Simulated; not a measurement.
Calculated gradients around a point defect for ZnS with oxygen replacing S

Defect: oxygen replacing S, neutral cell, 36 atoms; a supercell of ZnS (space group P6_3mc) built from an entry of the Crystallography Open Database (COD), with the ions relaxed around the defect (PBE).

Space group P31m (No. 157); a = 6.6026, c = 18.6900 Å, γ = 120.00°.

| site | Wyckoff | site symmetry | x | y | z |
| --- | --- | --- | --- | --- | --- |
| Zn1 | 1a | 3.m | 0.0000 | 0.0000 | 0.0147 |
| Zn2 | 2b | 3.. | 0.3333 | 0.6667 | 0.0017 |
| Zn4 | 1a | 3.m | 0.0000 | 0.0000 | 0.4983 |
| Zn5 | 2b | 3.. | 0.3333 | 0.6667 | 0.4991 |
| Zn7 | 3c | ..m | 0.2987 | 0.2987 | 0.1605 |
| Zn10 | 3c | ..m | 0.3334 | 0.0000 | 0.6680 |
| Zn13 | 3c | ..m | 0.3356 | 0.0000 | 0.3298 |
| Zn16 | 3c | ..m | 0.3297 | 0.3297 | 0.8369 |
| O | 1a | 3.m | 0.0000 | 0.0000 | 0.1249 |
| S20 | 2b | 3.. | 0.3333 | 0.6667 | 0.1263 |
| S22 | 1a | 3.m | 0.0000 | 0.0000 | 0.6248 |
| S23 | 2b | 3.. | 0.3333 | 0.6667 | 0.6251 |
| S25 | 3c | ..m | 0.3285 | 0.3285 | 0.2867 |
| S28 | 3c | ..m | 0.3355 | 0.0000 | 0.7939 |
| S31 | 3c | ..m | 0.3344 | 0.0000 | 0.4557 |
| S34 | 3c | ..m | 0.3270 | 0.3270 | 0.9628 |

One atom of each set is listed.

All values are calculated (DFT, PBE, plane waves and PAW, scalar-relativistic, 420 eV cutoff, Γ-centred 3×3×1 k-points, Fermi–Dirac smearing 0.01 eV), not measured.

V_zz is the principal component of the electric field gradient with the largest magnitude, η = (V_xx − V_yy)/V_zz and C_Q = eQV_zz/h.

Moments used: Q(17O) = -25.58 mb; Q(67Zn) = 122.0 mb; Q(33S) = -69.40 mb.

The last gradient column comes from a run on the pure host: its own cell of 12 atoms at the same lattice, PBE, 8×8×2 k-points, ions relaxed with PBE. Small differences can come from the two k-meshes.

(1) List the sites by distance from the defect with their parameters.

Results:

(1) The run is not spin-polarised.

```tsv
site	atoms alike	distance (Å)	V_zz (10²¹ V/m²)	η	C_Q (MHz)	V_zz (η) in the pure host
O	1	0.00	-0.50	0.00	0.307	S 0.16 (0.00)
Zn1	1	2.06	-1.32	0.00	-3.90	-0.072 (0.00)
Zn7	3	2.08	-1.40	0.35	-4.12	0.073 (0.00)
S34	3	3.72	1.68	0.67	-2.83	0.075 (0.00)
S25	3	3.72	-1.60	0.95	2.68	0.006 (0.00)
S20	2	3.81	-2.68	0.00	4.50	0.16 (0.00)
Zn13	3	4.42	0.40	0.51	1.17	0.051 (0.00)
Zn2	2	4.45	-0.31	0.00	-0.910	-0.072 (0.00)
Zn16	3	5.81	-0.55	0.32	-1.63	0.051 (0.00)
S31	3	6.56	0.60	0.11	-1.02	0.075 (0.00)
S28	3	6.57	0.50	0.77	-0.846	0.006 (0.00)
Zn4	1	6.98	0.25	0.00	0.747	-0.072 (0.00)
Zn10	3	8.82	0.22	0.33	0.653	0.073 (0.00)
S23	2	10.09	0.57	0.00	-0.955	0.16 (0.00)
```

The nearest sites are listed, then the nearest (where missing) and the farthest of each element: 14 of 16 sites, with |V_zz| up to 0.67 on the others.

Against the pure host, among the host's own atoms, the gradient tensor moves most on S20 at 3.81 Å, by 2.84 along its most changed direction (V_zz from 0.16 to -2.68); on S23, the farthest listed (10.09 Å), it moves by 0.41. On Zn7 and Zn16 the largest value lies along another axis than in the host, so the two V_zz can't be compared directly. On S20 and Zn4 the defect's part outweighs the host's, and V_zz turns sign along the same axis.

The impurity has 4 Zn at 2.06–2.08 Å.

The defect repeats with the cell of 36 atoms, so it feels its images. S20, Zn2, Zn10 and S23 lie about as near to a second image as to the first, so V_zz and η there (zeros too) aren't those beside a lone defect. The relaxation keeps the site symmetry 3m of the start, so the impurity can move only along its axis; a start off the site could end lower. Where η is near 1 the sign of V_zz means little.

Of two timed runs behind this (inputs of 12 to 36 atoms), the shorter needed 1.7 min of wall time and the longer 2.5 min, on one thread of Arm Neoverse N1 or Intel Xeon 6975P-C (Granite Rapids). Launch command: `dft run input.yaml --threads 1 --pin off --max-ram 3072MiB --backend cpu --events-out ev --progress --plain --runs-dir out`. The machines were shared, so the times are rough. The program was a development build.
